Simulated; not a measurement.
TlCrS₂ (R3m); volume scaled by 0.9.

```
Cr Tl S
1.0
     1.70795    0.98609    7.05451
    -1.70795    0.98609    7.05451
     0.00000   -1.97217    7.05451
Cr Tl S
1 1 2
Direct
  0.00000 0.00000 0.00000
  0.16670 0.16670 0.16670
  0.39000 0.39000 0.39000
  0.61000 0.61000 0.61000
```

The reference geometry is a structure as deposited in COD; nothing is relaxed.

Settings: PBE, 11×11×11 k mesh, Fermi–Dirac smearing of 0.05 eV. LAPW is all-electron LAPW. Site moments are integrated in spheres about the atoms. Start moments (μB): Cr1 3.

Iteration by iteration:

```json
{"iteration": "1", "Harris–Foulkes energy less the last (meV)": "-2221.607", "density residual (eV)": "5.0e+00", "M (μB)": "2.4199", "∫|m| (μB)": "2.5459"}
{"iteration": "2", "Harris–Foulkes energy less the last (meV)": "-908.974", "density residual (eV)": "5.0e+00", "M (μB)": "2.6988", "∫|m| (μB)": "2.8833"}
{"iteration": "3", "Harris–Foulkes energy less the last (meV)": "-419.467", "density residual (eV)": "1.8e+00", "M (μB)": "2.9351", "∫|m| (μB)": "3.0768"}
{"iteration": "4", "Harris–Foulkes energy less the last (meV)": "-144.021", "density residual (eV)": "8.0e-01", "M (μB)": "2.9001", "∫|m| (μB)": "3.0760"}
{"iteration": "5", "Harris–Foulkes energy less the last (meV)": "-135.542", "density residual (eV)": "5.7e-01", "M (μB)": "2.9327", "∫|m| (μB)": "3.0939"}
{"iteration": "6", "Harris–Foulkes energy less the last (meV)": "-7.433", "density residual (eV)": "2.1e-02", "M (μB)": "2.8851", "∫|m| (μB)": "3.0639"}
{"iteration": "7", "Harris–Foulkes energy less the last (meV)": "-5.809", "density residual (eV)": "3.5e-02", "M (μB)": "2.8957", "∫|m| (μB)": "3.0741"}
{"iteration": "8", "Harris–Foulkes energy less the last (meV)": "-0.146", "density residual (eV)": "2.9e-03", "M (μB)": "2.8807", "∫|m| (μB)": "3.0637"}
{"iteration": "9", "Harris–Foulkes energy less the last (meV)": "0.013", "density residual (eV)": "1.3e-03", "M (μB)": "2.8783", "∫|m| (μB)": "3.0618"}
{"iteration": "10", "Harris–Foulkes energy less the last (meV)": "-0.002", "density residual (eV)": "1.0e-03", "M (μB)": "2.8776", "∫|m| (μB)": "3.0610"}
{"iteration": "11", "Harris–Foulkes energy less the last (meV)": "-0.080", "density residual (eV)": "5.5e-04", "M (μB)": "2.8757", "∫|m| (μB)": "3.0593"}
{"iteration": "12", "Harris–Foulkes energy less the last (meV)": "-0.028", "density residual (eV)": "1.4e-04", "M (μB)": "2.8743", "∫|m| (μB)": "3.0578"}
{"iteration": "13", "Harris–Foulkes energy less the last (meV)": "-0.012", "density residual (eV)": "6.2e-05", "M (μB)": "2.8742", "∫|m| (μB)": "3.0579"}
{"iteration": "14", "Harris–Foulkes energy less the last (meV)": "-0.002", "density residual (eV)": "9.5e-06", "M (μB)": "2.8737", "∫|m| (μB)": "3.0575"}
{"iteration": "15", "Harris–Foulkes energy less the last (meV)": "0.000", "density residual (eV)": "1.7e-06", "M (μB)": "2.8735", "∫|m| (μB)": "3.0574"}
{"iteration": "16", "Harris–Foulkes energy less the last (meV)": "0.000", "density residual (eV)": "2.3e-07", "M (μB)": "2.8734", "∫|m| (μB)": "3.0573"}
{"iteration": "17", "Harris–Foulkes energy less the last (meV)": "0.000", "density residual (eV)": "1.1e-08", "M (μB)": "2.8733", "∫|m| (μB)": "3.0573"}
```

Site moments (μB): Cr1 2.70, Tl2 0.01, S3 -0.02, S4 -0.01. Cell moment 2.87 μB.

The runs typed with the search for lower states off end where their start leads. Spin–orbit coupling is left out although heavy atoms are present. These are results for the start and cell typed. The real compound can order otherwise, in a larger cell, or not at all, since semilocal functionals without spin fluctuations often overstate magnetism; near a collapse of the moment, mesh and smearing move it by tens of per cent.

Timing: the run behind this (4 atoms in its input) took 6.9 min (wall time) on 2 threads of Arm Neoverse V1, with a peak memory of 1.6 GiB. Launch command: `dft run input.yaml --threads 2 --pin off --max-ram 6144MiB --backend cpu --events-out ev --progress --plain --runs-dir out`. The host was shared, and the program was a development build.
